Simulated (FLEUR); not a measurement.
# Te2Pd (Merenskyite) (P-3m1) in FLEUR: further runs, part 2 of 2

FLEUR MaX-R8.1 (later development tree). Earlier steps stand in the parts before.

**6. Equation of state, Wu-Cohen GGA, 24.11 Å³/atom**

Changes to inp.xml since step 5:

```diff
@@ -24,3 +24,3 @@
       <xi:include xmlns:xi="http://www.w3.org/2001/XInclude" href="sym.xml"> </xi:include>
-      <bulkLattice scale="0.9864848297">
+      <bulkLattice scale="1.0000000000">
          <bravaisMatrix>
```

Potentials or basis: all-electron, FLAPW.

Started as:

```sh
$ inpgen -f crystal.txt -profile fastHighL
$ # inp.xml edited to the form shown
$ fleur_MPI
```

It took 4.1 min on 1 thread of Arm Neoverse V1, shared host; peak memory 0.1 GiB.

The run converged. Its results:

```
Free energy                                           : -507181.6757 eV
Band gap on the k mesh                                : none (metal or under the smearing width)
Valence electrons inside the program's atomic spheres : Te 18.44; Pd 16.64 (radii Te 2.14, Pd 2.38 bohr)
```

**7. Equation of state, Wu-Cohen GGA, 25.08 Å³/atom (volume scaled by 1.04)**

Changes to inp.xml since step 6:

```diff
@@ -24,3 +24,3 @@
       <xi:include xmlns:xi="http://www.w3.org/2001/XInclude" href="sym.xml"> </xi:include>
-      <bulkLattice scale="1.0000000000">
+      <bulkLattice scale="1.0131594038">
          <bravaisMatrix>
```

Started as:

```sh
$ inpgen -f crystal.txt -profile fastHighL
$ # inp.xml edited to the form shown
$ fleur_MPI
```

Wall time 4.2 min (1 thread of Arm Neoverse V1, shared host); peak memory 0.11 GiB.

Results (log left out):

```
Free energy                                           : -507181.6944 eV
Band gap on the k mesh                                : none (metal or under the smearing width)
Valence electrons inside the program's atomic spheres : Te 18.42; Pd 16.58 (radii Te 2.14, Pd 2.38 bohr)
```

**8. Equation of state, Wu-Cohen GGA, 25.56 Å³/atom (volume scaled by 1.06)**

Changes to inp.xml since step 7:

```diff
@@ -24,3 +24,3 @@
       <xi:include xmlns:xi="http://www.w3.org/2001/XInclude" href="sym.xml"> </xi:include>
-      <bulkLattice scale="1.0131594038">
+      <bulkLattice scale="1.0196128224">
          <bravaisMatrix>
```

Started as:

```sh
$ inpgen -f crystal.txt -profile fastHighL
$ # inp.xml edited to the form shown
$ fleur_MPI
```

Wall time 4.4 min (1 thread of Arm Neoverse V1, shared host); peak memory 0.11 GiB.

The run converged. Its results:

| Quantity | Value |
| --- | --- |
| Free energy | -507181.6798 eV |
| Band gap on the k mesh | none (metal or under the smearing width) |
| Valence electrons inside the program's atomic spheres | Te 18.41; Pd 16.56 (radii Te 2.14, Pd 2.38 bohr) |

**9. Equation of state, Wu-Cohen GGA**

Potentials or basis: all-electron, FLAPW.

No new run: the results of the series are fitted here.

What came out:

```yaml
Equilibrium_volume: 24.86 Å³/atom
Bulk_modulus_at_fixed_shape_and_positions: 92 GPa
Pressure_derivative_of_the_bulk_modulus: "4.6 (rough: it moves with the points fitted)"
```

Energy against volume, from the lowest point:
```csv
volume (Å³/atom),energy (meV/atom)
22.664,65.70
23.147,38.19
24.111,6.24
25.075,0.00
25.558,4.87
```

Caveat: the cell was scaled at fixed shape and fractional positions, which overstates the stiffness of a crystal with free parameters, most of all of layers and chains. The run has no spin-orbit coupling, so splittings on Te are missing.

**10. Band structure, Wu-Cohen GGA, spin-orbit coupling, no magnetisation**

Changes to inp.xml since step 8:

```diff
@@ -6,3 +6,3 @@
    <calculationSetup>
-      <cutoffs Kmax="4.58" Gmax="14.2" GmaxXC="14.2" numbands="0"/>
+      <cutoffs Kmax="4.43" Gmax="13.7" GmaxXC="13.7" numbands="150"/>
       <scfLoop itmax="60" minDistance="0.00001" maxIterBroyd="15" imix="Anderson" alpha="0.05" precondParam="0.0" spinf="2.0" sdNocoIR="T"/>
@@ -11,3 +11,3 @@
       <magnetism jspins="1"/>
-      <soc l_soc="F" theta="0.0" phi="0.0" spav="F"/>
+      <soc l_soc="T" theta="0.0" phi="0.0" spav="F"/>
       <expertModes spex="0" secvar="F"/>
@@ -24,3 +24,3 @@
       <xi:include xmlns:xi="http://www.w3.org/2001/XInclude" href="sym.xml"> </xi:include>
-      <bulkLattice scale="1.0196128224">
+      <bulkLattice scale="1.0">
          <bravaisMatrix>
@@ -34,3 +34,3 @@
       <species name="Tellurium (Te)" element="Te" atomicNumber="52">
-         <mtSphere radius="2.14" gridPoints="731" logIncrement="0.018"/>
+         <mtSphere radius="2.21" gridPoints="731" logIncrement="0.018"/>
          <atomicCutoffs lmax="9" lnonsphr="7"/>
@@ -51,3 +51,3 @@
       <species name="Palladium (Pd)" element="Pd" atomicNumber="46">
-         <mtSphere radius="2.38" gridPoints="811" logIncrement="0.016"/>
+         <mtSphere radius="2.45" gridPoints="811" logIncrement="0.016"/>
          <atomicCutoffs lmax="10" lnonsphr="8"/>
```

crystal.txt reads:

```
Te2Pd
&input cartesian=F /
4.0365000000  0.0000000000  0.0000000000
-2.0182500000  3.4957115424  0.0000000000
0.0000000000  0.0000000000  5.1262000000
1.8897261246
1.0 1.0 1.0

3
52 0.6666666667  0.3333333333  0.7500000000
52 0.3333333333  0.6666666667  0.2500000000
46 0.0000000000  0.0000000000  0.0000000000

&soc 0.0 0.0 /
&kpt div1=6 div2=6 div3=4 gamma=T /
```

Changes to inp.xml (bands) since step 3:

```diff
@@ -6,3 +6,3 @@
    <calculationSetup>
-      <cutoffs Kmax="4.43" Gmax="13.7" GmaxXC="13.7" numbands="0"/>
+      <cutoffs Kmax="4.43" Gmax="13.7" GmaxXC="13.7" numbands="150"/>
       <scfLoop itmax="60" minDistance="0.00001" maxIterBroyd="15" imix="Anderson" alpha="0.05" precondParam="0.0" spinf="2.0" sdNocoIR="T"/>
@@ -11,3 +11,3 @@
       <magnetism jspins="1"/>
-      <soc l_soc="F" theta="0.0" phi="0.0" spav="F"/>
+      <soc l_soc="T" theta="0.0" phi="0.0" spav="F"/>
       <expertModes spex="0" secvar="F"/>
```

Potentials or basis: all-electron, FLAPW.

Started as:

```sh
$ inpgen -f crystal.txt -profile fastHighL
$ # inp.xml edited to the form shown
$ fleur_MPI
$ fleur_MPI   # second run, on inp.xml (bands)
```

Output:

```text
Welcome to FLEUR        (www.flapw.de)
      MaX-Release 8.1          (www.max-centre.eu)

 ========== k-point set info ==========
 Selected k-point list: default-1
 k-point list type: mesh
 6 x 6 x 4
 Number of k points: 30

 ------------Calculation Setup---------------------------
 Number of MPI-tasks      :            1
 Number of PE/node        :            1
 Number of OMP-threads    :            1
 Most efficient MPI parallelization for:
           1           2           3           5           6          10          15          30
 Additional eigenvalue parallelization possible
 Number of basis functions:          871
 Approximate size of matrices (H+S) per k-point:         0.011 GB
 --------------------------------------------------------
 Iteration:     1   Distance:       9.17754641 me/bohr^3
 Iteration:     2   Distance:       8.08342359 me/bohr^3
 Iteration:     3   Distance:       4.51060114 me/bohr^3
 Iteration:     4   Distance:       2.25832308 me/bohr^3
 Iteration:     5   Distance:       2.20746462 me/bohr^3
 Iteration:     6   Distance:       0.43134321 me/bohr^3
 Iteration:     7   Distance:       0.63682780 me/bohr^3
 Iteration:     8   Distance:       0.08589898 me/bohr^3
 Iteration:     9   Distance:       0.02877475 me/bohr^3
 Iteration:    10   Distance:       0.02159564 me/bohr^3
 Iteration:    11   Distance:       0.00719568 me/bohr^3
 Iteration:    12   Distance:       0.00628698 me/bohr^3
 Iteration:    13   Distance:       0.00043184 me/bohr^3
 Iteration:    14   Distance:       0.00008872 me/bohr^3
 Iteration:    15   Distance:       0.00004571 me/bohr^3
 Iteration:    16   Distance:       0.00004125 me/bohr^3
 Iteration:    17   Distance:       0.00001973 me/bohr^3
 Iteration:    18   Distance:       0.00001051 me/bohr^3
 Iteration:    19   Distance:       0.00000297 me/bohr^3

 ********************************************************************
 Run finished successfully
 Stop message:
   all done
 ********************************************************************
```

output (bands):

```text
Welcome to FLEUR        (www.flapw.de)
      MaX-Release 8.1          (www.max-centre.eu)

 ========== k-point set info ==========
 Selected k-point list: path-1
 k-point list type: path
 Number of k points: 60

 ------------Calculation Setup---------------------------
 Number of MPI-tasks      :            1
 Number of PE/node        :            1
 Number of OMP-threads    :            1
 Most efficient MPI parallelization for:
           1           2           3           4           5           6          10          12          15          20          30          60
 Additional eigenvalue parallelization possible
 Number of basis functions:          871
 Approximate size of matrices (H+S) per k-point:         0.011 GB
 --------------------------------------------------------
 Fermi energy correction for metals:
 Fermi energy in bands.* files may not be consistent with last density.
 Please correct it manually (e.g. in band.gnu file).

 Note: Band structure data (together with different weights) is also stored in the banddos.hdf file.
       A convenient way of extracting and plotting the data from that file is by making use of the

 ********************************************************************
 Run finished successfully
 Stop message:
   Charge density postprocessing done.
 ********************************************************************
```

Run time: 8.8 min. Hardware: 1 thread of Arm Neoverse V1, shared host; peak memory 0.22 GiB.

Results:

- Free energy: -507182.4578 eV
- Band gap along the path: none (metal or under the smearing width)
- Valence electrons inside the program's atomic spheres: Te 18.69; Pd 16.87 (radii Te 2.21, Pd 2.45 bohr)

Levels at the corners of the path, in eV from the Fermi level:
| point | band 58 | band 59 | band 60 | band 61 | band 62 | band 63 | band 64 | band 65 | band 66 | band 67 |
| --- | --- | --- | --- | --- | --- | --- | --- | --- | --- | --- |
| Γ | -0.74 | 0.05 | 0.05 | 0.63 | 0.63 | 0.93 | 0.93 | 1.76 | 1.76 | 2.85 |
| M | -3.27 | -2.95 | -2.95 | -2.56 | -2.56 | 0.05 | 0.05 | 2.30 | 2.30 | 3.61 |
| K | -1.98 | -1.97 | -1.97 | -1.64 | -1.64 | -0.49 | -0.49 | -0.39 | -0.39 | 3.80 |
| Γ | -0.74 | 0.05 | 0.05 | 0.63 | 0.63 | 0.93 | 0.93 | 1.76 | 1.76 | 2.85 |
| A | -1.10 | -0.99 | -0.99 | -0.60 | -0.60 | 1.61 | 1.61 | 1.99 | 1.99 | 4.41 |
| L | -3.06 | -2.41 | -2.41 | -0.42 | -0.42 | 0.29 | 0.29 | 1.20 | 1.20 | 4.60 |
| H | -3.49 | -2.79 | -2.79 | -2.74 | -2.74 | 2.21 | 2.21 | 2.49 | 2.49 | 6.98 |
| A | -1.10 | -0.99 | -0.99 | -0.60 | -0.60 | 1.61 | 1.61 | 1.99 | 1.99 | 4.41 |
| L | -3.06 | -2.41 | -2.41 | -0.42 | -0.42 | 0.29 | 0.29 | 1.20 | 1.20 | 4.60 |
| M | -3.27 | -2.95 | -2.95 | -2.56 | -2.56 | 0.05 | 0.05 | 2.30 | 2.30 | 3.61 |
| K | -1.98 | -1.97 | -1.97 | -1.64 | -1.64 | -0.49 | -0.49 | -0.39 | -0.39 | 3.80 |
| H | -3.49 | -2.79 | -2.79 | -2.74 | -2.74 | 2.21 | 2.21 | 2.49 | 2.49 | 6.98 |

Core levels (eV from the Fermi level):
```csv
atom,levels
1 Te,"1s1/2 -31599.5, 2s1/2 -4840.9, 2p1/2 -4536.2, 2p3/2 -4261.6, 3s1/2 -960.0, 3p1/2 -834.6, 3p3/2 -783.4, 4s1/2 -160.0, 3d3/2 -561.9, 3d5/2 -551.2"
2 Te,"1s1/2 -31599.5, 2s1/2 -4840.9, 2p1/2 -4536.2, 2p3/2 -4261.6, 3s1/2 -960.0, 3p1/2 -834.6, 3p3/2 -783.4, 4s1/2 -160.0, 3d3/2 -561.9, 3d5/2 -551.2"
3 Pd,"1s1/2 -24149.6, 2s1/2 -3525.5, 2p1/2 -3270.8, 2p3/2 -3111.4, 3s1/2 -635.8, 3p1/2 -535.2, 3p3/2 -507.4, 3d3/2 -329.1, 3d5/2 -323.6"
```

Caveat: spin-orbit coupling is added in second variation on a limited number of bands.
